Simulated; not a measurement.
# NaDyO2, space group R-3m: a dry run that shows the plan

Program: the Python package of the program (0.2.0).

The script reads `nadyo2.xyz`:
```text
4
Lattice="1.69847273 0.98061369 5.47482881 -1.69847273 0.98061369 5.47482881 0.0 -1.96122737 5.47482881" Properties=species:S:1:pos:R:3:initial_magmoms:R:1 pbc="T T T"
Na    0.00000000    0.00000000    0.00000000  0.00
Dy    0.00000000    0.00000000    8.21224322  5.00
O     0.00000000    0.00000000    3.91041811  0.00
O     0.00000000    0.00000000   12.51406833  0.00
```

Script `nadyo2_plan.py`:
```python
import warnings

import dft as az

XC = "PBEsol"
K_LENGTH = 20
WIDTH_EV = 0.15


def main() -> None:
    warnings.simplefilter("ignore", az.DeckWarning)

    system = az.Crystal.from_extxyz("nadyo2.xyz")

    model = (
        system.calculation()
        .functional(XC)
        .pseudopotentials("paw")
        .kpoints(length=K_LENGTH)
        .occupations(az.OccupationsMethod.FERMI_DIRAC, width=WIDTH_EV)
        .spin("collinear")
    )
    session = model.session()
    print("features:", ", ".join(session.active_features))
    print("SCF threshold (eV):", session.dr2_threshold)
    planned = session.plan(dry_run=True)
    told = planned.describe()
    for name in ("ecut_ev", "ecutrho_ev", "n_bands", "nominal_top_band", "n_pw_range", "fft_dense", "fft_smooth", "n_sym_ops", "cell_volume_ang3"):
        print(f"{name:18s} {told[name]}")
    print("irreducible k-points and weights")
    for k, weight in zip(told.kpoints_frac, told.kweights):
        print(f"  {k[0]:8.4f} {k[1]:8.4f} {k[2]:8.4f}  {weight:.5f}")


if __name__ == "__main__":
    main()
```

`python nadyo2_plan.py` gives:
```text
features: AnyPaw, Paw, PbeFamilyXc, FractionalOccupations, CollinearSpin
SCF threshold (eV): 1e-07
ecut_ev            420.0
ecutrho_ev         1680.0
n_bands            28
nominal_top_band   21
n_pw_range         [1054, 1081]
fft_dense          [24, 24, 40]
fft_smooth         [24, 24, 40]
n_sym_ops          12
cell_volume_ang3   54.71146239111381
irreducible k-points and weights
    0.0000   0.0000   0.0000  0.00292
    0.0000   0.0000   0.1429  0.01749
    0.0000   0.0000   0.2857  0.01749
    0.0000   0.0000   0.4286  0.01749
    0.0000   0.1429   0.1429  0.01749
    0.0000   0.1429   0.2857  0.03499
    0.0000   0.1429   0.4286  0.03499
    0.0000   0.1429  -0.4286  0.03499
    0.0000   0.1429  -0.2857  0.03499
    0.0000   0.1429  -0.1429  0.01749
    0.0000   0.2857   0.2857  0.01749
    0.0000   0.2857   0.4286  0.03499
    0.0000   0.2857  -0.4286  0.03499
    0.0000   0.2857  -0.2857  0.01749
    0.0000   0.4286   0.4286  0.01749
    0.0000   0.4286  -0.4286  0.01749
    0.1429   0.1429   0.1429  0.00583
    0.1429   0.1429   0.2857  0.01749
    0.1429   0.1429   0.4286  0.01749
    0.1429   0.1429  -0.4286  0.01749
    0.1429   0.1429  -0.2857  0.01749
    0.1429   0.1429  -0.1429  0.01749
    0.1429   0.2857   0.2857  0.01749
    0.1429   0.2857   0.4286  0.03499
    0.1429   0.2857  -0.4286  0.03499
    0.1429   0.2857  -0.2857  0.03499
    0.1429   0.2857  -0.1429  0.03499
    0.1429   0.4286   0.4286  0.01749
    0.1429   0.4286  -0.4286  0.03499
    0.1429   0.4286  -0.2857  0.03499
    0.1429   0.4286  -0.1429  0.03499
    0.1429  -0.4286  -0.4286  0.01749
    0.1429  -0.4286  -0.2857  0.03499
    0.1429  -0.2857  -0.2857  0.01749
    0.2857   0.2857   0.2857  0.00583
    0.2857   0.2857   0.4286  0.01749
    0.2857   0.2857  -0.4286  0.01749
    0.2857   0.2857  -0.2857  0.01749
    0.2857   0.4286   0.4286  0.01749
    0.2857   0.4286  -0.4286  0.03499
    0.2857   0.4286  -0.2857  0.03499
    0.2857  -0.4286  -0.4286  0.01749
    0.4286   0.4286   0.4286  0.00583
    0.4286   0.4286  -0.4286  0.01749
```

The structure comes from a database and needn't be a stable phase.

Cost: the run behind this (4 atoms in its input) took 0.8 s of wall time on one thread of Arm Neoverse V2. The host was shared, and the program was a development build.
